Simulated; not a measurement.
**PbAu2 (Fd-3m): a single-point run**

Aim: a sound single-point run of PbAu2 (Fd-3m). The structure is shown as the input types it.

Program: an electronic-structure code. Level of theory: DFT PBE, scalar-relativistic, plane waves, PAW. These are calculated values, not measurements.

1 further run of the same task is left out (it didn't finish). Runs told in other sessions of the task aren't counted.

## (1) The structure to begin with

It takes space group Fd-3m (No. 227, cubic). Conventional cell: a = 8.111 Å, b = 8.111 Å, c = 8.111 Å, α = 90.00°, β = 90.00°, γ = 90.00°. Around Pb (site symmetry -43m) lie 12 Au at 3.36 Å and 4 Pb at 3.51 Å. Au (site symmetry -3m) is surrounded by 6 Au at 2.87 Å and 6 Pb at 3.36 Å.

Coordinates:

```cif
data_structure
_symmetry_space_group_name_H-M 'P 1'
_symmetry_Int_Tables_number 1
_cell_length_a 5.7352
_cell_length_b 5.7352
_cell_length_c 5.7352
_cell_angle_alpha 60.000
_cell_angle_beta 60.000
_cell_angle_gamma 60.000
_cell_volume 133.39
loop_
_atom_site_label
_atom_site_type_symbol
_atom_site_fract_x
_atom_site_fract_y
_atom_site_fract_z
_atom_site_occupancy
Pb1 Pb 0.50000 0.50000 0.50000 1
Pb2 Pb 0.75000 0.75000 0.75000 1
Au1 Au 0.12500 0.12500 0.12500 1
Au2 Au 0.62500 0.12500 0.12500 1
Au3 Au 0.12500 0.12500 0.62500 1
Au4 Au 0.12500 0.62500 0.12500 1
```

## (2) Input and run

input.yaml

```yaml
crystal:
  lattice:
    - [0.0, 4.0553672399, 4.0553672399]
    - [4.0553672399, 0.0, 4.0553672399]
    - [4.0553672399, 4.0553672399, 0.0]
  atoms:
    - { symbol: Pb, position: [0.5, 0.5, 0.5] }
    - { symbol: Pb, position: [0.75, 0.75, 0.75] }
    - { symbol: Au, position: [0.125, 0.125, 0.125] }
    - { symbol: Au, position: [0.625, 0.125, 0.125] }
    - { symbol: Au, position: [0.125, 0.125, 0.625] }
    - { symbol: Au, position: [0.125, 0.625, 0.125] }
basis:
  ecutwfc: 420
  ecutrho_ratio: 4
kpoints:
  mp_grid: { grid: [6, 6, 6] }
hamiltonian:
  xc: pbe
scf:
  occupations: { method: fermi_dirac, width: 1.0 }
  max_iter: 60
output:
  forces: true
  stress: true
```

Run with:

```console
$ dft run input.yaml --threads 4 --pin off --max-ram 7168MiB --backend cpu --events-out ev --progress --plain --runs-dir out
```

Q: Will this input give a usable result? If not, why, and what should change?

This run ends as converged. Convergence says nothing about whether the input makes sense.

Look at the input: scf.occupations.method is fermi_dirac; scf.occupations.width is 1.0. Occupations are smeared over electronvolts, wider than many features of the bands. A Fermi-Dirac width of 1 eV is an electron temperature of 11600 K.

Run again and compare: set scf.occupations.method to gaussian and scf.occupations.width to 0.05.

Time and hardware: of two timed runs behind this (inputs of 6 atoms), the shorter needed 1.7 s of wall time and the longer 2.4 s, on 4 threads of Arm Neoverse V2. Among them: PBE single point, 1.7 s. The hosts were shared, and the program was a development build.
